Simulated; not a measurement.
Input and command of a plane-wave DFT calculation:

```yaml
crystal:
  lattice:
    - [-6.5672503468, -6.5672503468, 6.5672503468]
    - [6.5672503468, 6.5672503468, 6.5672503468]
    - [-6.5672503468, 6.5672503468, -6.5672503468]
  atoms:
    - { symbol: Na, position: [6.388e-07, 0.2681504997, 0.0] }
    - { symbol: Na, position: [0.2514795342, 0.2504610765, 0.7504608342] }
    - { symbol: Na, position: [-2.491e-07, 0.4999993725, 0.7681486728] }
    - { symbol: Na, position: [0.4989824491, 0.2485212019, 0.4989827013] }
    - { symbol: Na, position: [0.2495391078, 0.500000078, 0.5010190793] }
    - { symbol: Na, position: [-2.522e-07, 0.7495385006, 0.5010172987] }
    - { symbol: Na, position: [0.7504612098, 0.250461542, 0.2514790604] }
    - { symbol: Na, position: [0.5010187, 0.5000002423, 0.2495391658] }
    - { symbol: Na, position: [0.2318510781, 0.7318506997, 0.2318513272] }
    - { symbol: Na, position: [-8.89e-08, 0.0010178432, 0.2495385548] }
    - { symbol: Na, position: [0.7681476216, 0.5000002602, 0.0] }
    - { symbol: Na, position: [0.5010172047, 0.7495385959, 0.0] }
    - { symbol: Na, position: [0.2495385957, 0.0010181327, 0.0] }
    - { symbol: Na, position: [0.7504613563, 0.7514792884, 0.7504614452] }
    - { symbol: Na, position: [0.4989821493, -0.0010175185, 0.7485209396] }
    - { symbol: Na, position: [0.7485200285, -0.0010190012, 0.4989809207] }
    - { symbol: Na, position: [-2.602e-07, 0.7318523784, 0.0] }
    - { symbol: Na, position: [0.249538458, 0.7495387902, 0.7485209396] }
    - { symbol: Na, position: [-2.423e-07, -0.0010187, 0.7504608342] }
    - { symbol: Na, position: [0.5010190012, 0.7514799715, 0.5010190793] }
    - { symbol: Na, position: [0.2514787981, 0.0010175509, 0.5010172987] }
    - { symbol: Na, position: [-7.8e-08, 0.2504608922, 0.4989809207] }
    - { symbol: Na, position: [0.7485207116, 0.7495386437, 0.2495385548] }
    - { symbol: Na, position: [0.5010175185, 0.0010178507, 0.2514790604] }
    - { symbol: Na, position: [0.2495389235, 0.2485204658, 0.2495391658] }
    - { symbol: Na, position: [6.275e-07, 0.5000002491, 0.2318513272] }
    - { symbol: Na, position: [0.7504614041, -0.0010172047, 0.0] }
    - { symbol: Na, position: [0.4989818673, 0.2504614043, 0.0] }
    - { symbol: Na, position: [0.2318495003, 0.4999993612, 0.0] }
    - { symbol: Na, position: [0.7681493003, 0.2681489219, 0.7681486728] }
    - { symbol: Na, position: [0.4989821568, 0.5000000889, 0.7504614452] }
    - { symbol: Na, position: [0.7504614994, 0.5000002522, 0.4989827013] }
    - { symbol: S, position: [2.59e-08, 6.556e-07, 0.0] }
    - { symbol: S, position: [0.2499999605, -9.07e-08, 0.7499998698] }
    - { symbol: S, position: [-3.356e-07, 0.2405588194, 0.7405584838] }
    - { symbol: S, position: [0.5000000258, -2.58e-08, 0.5] }
    - { symbol: S, position: [0.2500000926, 0.2499999074, 0.5] }
    - { symbol: S, position: [2.58e-08, 0.4999999742, 0.5] }
    - { symbol: S, position: [0.7499995793, -9.45e-08, 0.2499994848] }
    - { symbol: S, position: [0.5000000907, 0.2500000395, 0.2500001302] }
    - { symbol: S, position: [0.2594411806, 0.5000003356, 0.2594415162] }
    - { symbol: S, position: [-3.347e-07, 0.759439262, 0.2594389273] }
    - { symbol: S, position: [0.7405611044, 0.2405617745, 0.0] }
    - { symbol: S, position: [0.4999993444, 0.4999999741, 0.0] }
    - { symbol: S, position: [0.2594382255, 0.7594388956, 0.0] }
    - { symbol: S, position: [0.740560738, 0.5000003347, 0.7405610727] }
    - { symbol: S, position: [0.5000000945, 0.7500004207, 0.7500005152] }
    - { symbol: S, position: [0.7500000926, 0.7499999074, 0.5] }
    - { symbol: F, position: [1.8197e-06, 0.4999981803, 0.0] }
  host:
    lattice:
      - [0.0, 3.2836251734, 3.2836251734]
      - [3.2836251734, 0.0, 3.2836251734]
      - [3.2836251734, 3.2836251734, 0.0]
    atoms:
      - { symbol: Na, position: [0.25, 0.25, 0.25] }
      - { symbol: Na, position: [0.75, 0.75, 0.75] }
      - { symbol: S, position: [0.0, 0.0, 0.0] }
total_charge: -1
basis:
  ecutwfc: 420
  xc_grid: 2
kpoints:
  mp_grid: { grid: [2, 2, 2], shift: [0.5, 0.5, 0.5] }
hamiltonian:
  xc: pbe
scf:
  occupations: { method: gaussian, width: 0.01 }
output:
  forces: true
  stress: false
  eigenvalues: true
  charged_corrections:
    defect_position: [0.0, 0.5, 0.0]
    epsilon: [[7.0438, 0.0, 0.0], [0.0, 7.0438, 0.0], [0.0, 0.0, 7.0438]]
  write_density: true
  write_potential: true
  elf: true
  volumetric_format: npy
relax:
  adjacent_minimum: "off"
  f_tol: 0.025
  max_steps: 45
```

```bash
dft run input.yaml --threads 4 --pin off --max-ram 6144MiB --backend cpu --events-out ev --progress --plain --runs-dir out
```

Processor: Arm Neoverse V1, 4 threads, on a host shared with other jobs.

Problem. Estimate time, memory and problem size.

Solution. About 33 s on 4 threads of Arm Neoverse V1, with other jobs on the host, peak memory 2.6 GiB. It solves 245 bands at 2 k points (the mesh reduced by the symmetry that the task leaves, which can be less than the crystal's) with about 21913 plane waves, in 13 SCF iterations over 2 ionic steps.
